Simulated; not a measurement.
Formation energy of LaNi4B

Level of theory: DFT, r²SCAN, scalar-relativistic, collinear spin; plane waves to 500 eV with PAW datasets, 6×6×4 k-mesh, Gaussian smearing of 0.05 eV. The datasets are the program's generated set soft_2.

The chain of runs began from a cell as deposited in COD, expanded in volume. The relaxed cell keeps the space group but stands far from the database's in volume, proportions or bond lengths, so the results may not describe the measured structure. The database's entry of this formula in the relaxed cell's space group, P6/mmm, has axes of 5.232 × 5.232 × 7.036 Å and 13.90 Å³/atom (2005), the relaxed one 5.073 × 5.073 × 6.936 Å and 12.88.

It takes space group P6/mmm (No. 191, hexagonal). The conventional cell has a = 5.073 Å, b = 5.073 Å, c = 6.936 Å, α = 90.00°, β = 90.00°, γ = 120.00°. Around La (site symmetry 6/mmm) lie 12 Ni at 2.91 Å and 6 B at 2.93 Å. Around La (site symmetry 6/mmm) lie 18 Ni at 2.93 to 3.26 Å. Ni (site symmetry 2mm) has 2 B at 2.04 Å as nearest neighbours. Around Ni (site symmetry -6m2) lie 6 Ni at 2.51 Å. B (site symmetry -6m2) is surrounded by 6 Ni at 2.04 Å. (Shells end 15 % past the nearest neighbour.)

The elements were computed in their standard states with the same datasets, cutoff and functional. Absolute energies hang on the potentials; compare differences alone.

Energy of the relaxed cell (12 atoms, smearing extrapolated to zero): -59609.363 eV. Elements, in eV/atom: La -6264.678, Ni -5845.289, B -156.554.

Task: What is the formation energy?

Result: [-59609.363 − (2 × -6264.678 + 8 × -5845.289 + 2 × -156.554)] / 12 = -0.38 eV/atom, or -37 kJ per mole of atoms.

The value is for 0 K, without zero-point energy. A negative value shows stability against the elements alone, not against other compounds or structures.

Scalar-relativistic only: spin–orbit splittings of the heavy atoms' levels are missing.

Cost: the run behind this (12 atoms in its input, 2 SCF iterations) took 37 s (wall time) on 4 threads of AMD EPYC 9B45 (Zen 5), with a peak memory of 2.8 GiB. The command was `dft run input.yaml --threads 4 --pin off --max-ram 8192MiB --backend cpu --events-out ev --progress --plain --runs-dir out`. The host was shared, so the time is rough. The program was a development build.
